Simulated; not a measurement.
**One structure, 5 elements: GaN, GaP, GaAs, GaSb, GaBi**

Plane-wave DFT with scalar-relativistic PAW potentials, cutoff 420 eV, Γ-centred meshes chosen by cell and gap, Gaussian smearing with energies taken to zero width. Every cell was relaxed (cell and atoms) in a run of its own, within the symmetry of its start. Functional: PBEsol.

All members share space group F-43m and the same sites; only the element on one set of sites changes (N, P, As, Sb, Bi). Members needn't be the stable form of their composition. Energies over the elements, where given, are against the elements' standard states in the same functional (H₂, N₂, O₂ and halogens uncorrected, Hg as a solid). The first member:

Space group F-43m (No. 216). a = 4.498 Å, b = 4.498 Å, c = 4.498 Å, α = 90.00°, β = 90.00°, γ = 90.00°
```tsv
atom	site	symmetry	x	y	z
Ga	4a	-43m	0.0000	0.0000	0.0000
N	4d	-43m	0.2500	0.2500	0.7500
```

| compound | V (Å³/atom) | a (Å) | gap on mesh (eV) | energy over elements (eV/atom) |
| --- | --- | --- | --- | --- |
| GaN | 11.38 | 4.498 | 1.70 | -0.581 |
| GaP | 20.10 | 5.438 | 1.47 | -0.410 |
| GaAs | 22.64 | 5.658 | 0.43 | -0.318 |
| GaBi | 31.74 | 6.333 | 0.00 | 0.050 |

Predict the member with Sb.

V (Å³/atom) 28.53, a (Å) 6.111, gap on mesh (eV) 0.00, energy over elements (eV/atom) -0.124. Interpolating linearly in period between As and Bi would give 27.19 Å³/atom (4.7 % too small), with -0.134 eV/atom over the elements. Over the whole series the volume grows at each step down the group; a gap opens only for N, P, As (gaps under about 0.1 eV aren't resolved; a zero can be real, or an error of the semilocal functional, which closes small gaps); binding against the elements weakens. Less electronegative, larger anions gain less from charge transfer and lattice energy, in line with the weaker binding.

Spin-orbit coupling is left out, which matters for the bands of heavy elements. For Tl, Pb and Bi spin-orbit coupling shifts energies too.

Timing: 11 timed runs behind this (inputs of 2 to 4 atoms) took 1.2 to 16 s of wall time each (median 6.3 s), on 1 to 8 threads of various Arm Neoverse and Intel Xeon processors (where recorded). Launch command of the longest: `dft run input.yaml --threads 1 --pin off --max-ram 2560MiB --backend cpu --events-out ev --progress --plain --runs-dir out`. Some hosts were shared, so the times are rough. The program was a development build.
